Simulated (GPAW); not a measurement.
Runs of GPAW 26.7.0 on TaN. The structure is cubic, space group Fm-3m (No. 225). The conventional cell has a = 4.423 Å, b = 4.423 Å, c = 4.423 Å, α = 90.00°, β = 90.00°, γ = 90.00°. Ta (site symmetry m-3m) has 6 N at 2.21 Å as nearest neighbours. N (site symmetry m-3m) is surrounded by 6 Ta at 2.21 Å. The cell comes from a database or a generator and needn't be the stable form of this composition.

```tsv
task	level	potentials or basis	spin	cell	k mesh	cutoff (eV)	smearing	older calculator (legacy_gpaw)	band path	band points	spin axis theta (degrees)	spin axis phi (degrees)	grid spacing	gap on the mesh (eV)	pressure (GPa)	relaxed volume (Å³/atom)
relaxation of cell and atoms	PBEsol+D3(BJ)	PAW data sets generated in the run's folder for this functional, pw	off	relaxed	10 × 10 × 10	800	fermi-dirac 0.05 eV	-	-	-	-	-	-	none	0.0	(a)
relaxation of cell and atoms	PBEsol	PAW data sets generated in the run's folder for this functional, pw	off	relaxed	10 × 10 × 10	800	fermi-dirac 0.05 eV	-	-	-	-	-	-	none	0.3	10.45
single point	PBE	GPAW PAW data sets (gpaw-data 1.2.1), pw	off	as given	10 × 10 × 10	800	gaussian 0.015 eV	-	-	-	-	-	-	none	-1.6	-
single point	PBE	GPAW PAW data sets (gpaw-data 1.2.1), pw	off	as given	10 × 10 × 10	800	gaussian 0.025 eV	-	-	-	-	-	-	none	-1.6	-
single point	PBE	GPAW PAW data sets (gpaw-data 1.2.1), pw	off	as given	10 × 10 × 10	800	gaussian 0.024 eV	-	-	-	-	-	-	none	-1.6	-
band structure	RPBE	the program's PAW data sets (release 1.2.1) made for this functional, pw	off	as given	10 × 10 × 10	800	fermi-dirac 0.05 eV	-	GXWKGLUWLK,UX	100	-	-	-	-	4.0	-
single point	PBE	GPAW PAW data sets (gpaw-data 1.2.1), pw	off	as given	10 × 10 × 10	800	gaussian 0.02 eV	-	-	-	-	-	-	none	-1.6	-
single point	PBE	GPAW PAW data sets (gpaw-data 1.2.1), pw	off	as given	10 × 10 × 10	800	gaussian 0.013 eV	-	-	-	-	-	-	none	-1.6	-
relaxation of cell and atoms	PBEsol+D4	PAW data sets generated in the run's folder for this functional, pw	off	relaxed	10 × 10 × 10	800	fermi-dirac 0.05 eV	-	-	-	-	-	-	none	0.0	10.37
relaxation of cell and atoms	PBEsol+D3	PAW data sets generated in the run's folder for this functional, pw	off	relaxed	10 × 10 × 10	800	fermi-dirac 0.05 eV	-	-	-	-	-	-	none	0.0	(b)
```

**Question.** Fill in the values left out.

**Answer.** (a) 10.25; (b) 10.29.

Caveats: the real-space grid changes only in steps as the cell moves (some runs); pairwise dispersion overbinds metals, which lowers pressure and volume (some runs).

A k mesh can miss the band edges, and the runs leave out spin-orbit coupling on Ta.

A gap of «none» marks a metal or a gap under the smearing width.

Not every run made on this cell is shown here.

Wall-clock times with 2 atoms in the input: PBE single point (5 runs), 25 s each; PBEsol cell relaxation, 69 s; PBEsol+D3(BJ) cell relaxation, 87 s; PBEsol+D3 cell relaxation, 88 s; RPBE band structure, 1.9 min; PBEsol+D4 cell relaxation, 3 min. They ran on one thread of Arm Neoverse V1 or Intel Xeon Platinum 8259CL (Skylake/Cascade Lake). The times give a sense of scale, and aren't a controlled comparison. The hosts were shared with other jobs, which can slow a run.
